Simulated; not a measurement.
**NaZnF₃ — ²³Na nuclear quadrupole resonance**

Cell: a Materials Project structure (computed, not necessarily an observed phase), taken as it stands.

Space group Pnma (No. 62); a = 5.5833, b = 7.7017, c = 5.3505 Å.

| site | Wyckoff | site symmetry | x | y | z |
| --- | --- | --- | --- | --- | --- |
| Na | 4c | .m. | 0.9375 | 0.7500 | 0.0189 |
| Zn | 4b | -1 | 0.0000 | 0.5000 | 0.5000 |
| F9 | 8d | 1 | 0.3014 | 0.4419 | 0.6941 |
| F17 | 4c | .m. | 0.4593 | 0.2500 | 0.1114 |

One atom of each set is listed.

All values are calculated (DFT, r2SCAN, plane waves and PAW, scalar-relativistic, 500 eV cutoff, Γ-centred 4×3×4 k-points, Fermi–Dirac smearing 0.02 eV), not measured.

²³Na: I = 3/2, Q = 104.0 mb (year-2017 value). Static lattice, zero field.

Q: Predict the zero-field ²³Na lines of each site.

A: For I = 3/2 there is one line, ν = (|C_Q|/2)(1 + η²/3)^½.

```json
{"site": "Na", "atoms": "4", "V_zz (10²¹ V/m²)": "-0.66", "C_Q (MHz)": "-1.67", "η": "0.54", "line frequencies (MHz)": "0.873"}
```

Cost: the run behind this (20 atoms in its input) took 91 s of wall time on one thread of Arm Neoverse V1. Command: `dft run input.yaml --threads 1 --pin off --max-ram 2560MiB --backend cpu --events-out ev --progress --plain --runs-dir out`. The host was shared, and the program was a development build.
